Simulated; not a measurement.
(001) slab cut from the bulk of SiO2, P3_221 (No. 154); the slab's formula is SiO2:

```yaml
crystal:
  lattice:
    - [4.92073, 0.00000, 0.00000]
    - [-2.46037, 4.26148, 0.00000]
    - [0.00000, 0.00000, 29.96847]
  atoms:
    - { symbol: O, position: [0.85597, 0.58679, 0.25026] }
    - { symbol: Si, position: [0.00000, 0.46886, 0.28921] }
    - { symbol: O, position: [0.73082, 0.14403, 0.31049] }
    - { symbol: O, position: [0.14403, 0.73082, 0.32815] }
    - { symbol: Si, position: [0.46886, 0.00000, 0.34943] }
    - { symbol: O, position: [0.41321, 0.26918, 0.37072] }
    - { symbol: O, position: [0.58679, 0.85597, 0.38838] }
    - { symbol: Si, position: [0.53114, 0.53114, 0.40966] }
    - { symbol: O, position: [0.85597, 0.58679, 0.43094] }
    - { symbol: O, position: [0.26918, 0.41321, 0.44861] }
    - { symbol: Si, position: [0.00000, 0.46886, 0.46989] }
    - { symbol: O, position: [0.73082, 0.14403, 0.49117] }
    - { symbol: O, position: [0.14403, 0.73082, 0.50883] }
    - { symbol: Si, position: [0.46886, 0.00000, 0.53011] }
    - { symbol: O, position: [0.41321, 0.26918, 0.55139] }
    - { symbol: O, position: [0.58679, 0.85597, 0.56906] }
    - { symbol: Si, position: [0.53114, 0.53114, 0.59034] }
    - { symbol: O, position: [0.85597, 0.58679, 0.61162] }
    - { symbol: O, position: [0.26918, 0.41321, 0.62928] }
    - { symbol: Si, position: [0.00000, 0.46886, 0.65057] }
    - { symbol: O, position: [0.73082, 0.14403, 0.67185] }
    - { symbol: O, position: [0.14403, 0.73082, 0.68951] }
    - { symbol: Si, position: [0.46886, 0.00000, 0.71079] }
    - { symbol: O, position: [0.58679, 0.85597, 0.74974] }
```

Theory: DFT r2SCAN, scalar-relativistic, plane waves, PAW. Plane waves to 500 eV, a k mesh through Γ of 6×6×1 on the computed 24-atom cell and Gaussian smearing (0.05 eV); no spin polarisation. The cell repeats along c with a dipole correction in the vacuum.

(1) What forces act on the atoms?

Answers

(1)
| atom | Fx (eV/Å) | Fy (eV/Å) | Fz (eV/Å) |
| --- | --- | --- | --- |
| O1 | 2.956 | -1.018 | 1.617 |
| Si2 | -5.506 | 1.504 | -2.792 |
| O3 | 0.919 | -0.437 | 0.586 |
| O4 | 1.162 | -0.133 | 0.680 |
| Si5 | 0.568 | 0.111 | -0.125 |
| O6 | -0.104 | -0.047 | -0.127 |
| O7 | 0.034 | -0.065 | 0.137 |
| Si8 | -0.036 | 0.114 | 0.036 |
| O9 | -0.005 | -0.011 | -0.009 |
| O10 | 0.008 | -0.017 | -0.003 |
| Si11 | 0.003 | 0.000 | 0.001 |
| O12 | -0.001 | -0.002 | 0.005 |
| O13 | -0.001 | -0.001 | -0.005 |
| Si14 | -0.002 | 0.003 | -0.001 |
| O15 | -0.019 | -0.001 | 0.003 |
| O16 | -0.008 | -0.010 | 0.009 |
| Si17 | 0.117 | 0.026 | -0.036 |
| O18 | -0.073 | -0.002 | -0.137 |
| O19 | 0.011 | -0.114 | 0.127 |
| Si20 | -0.188 | 0.548 | 0.125 |
| O21 | -0.696 | 0.940 | -0.680 |
| O22 | -0.838 | 0.578 | -0.586 |
| Si23 | 4.056 | -4.016 | 2.792 |
| O24 | -2.359 | 2.051 | -1.617 |

Cost: 1 run of about 3.2 core-minutes, on Intel Xeon 6975P-C (Granite Rapids) (shared hosts).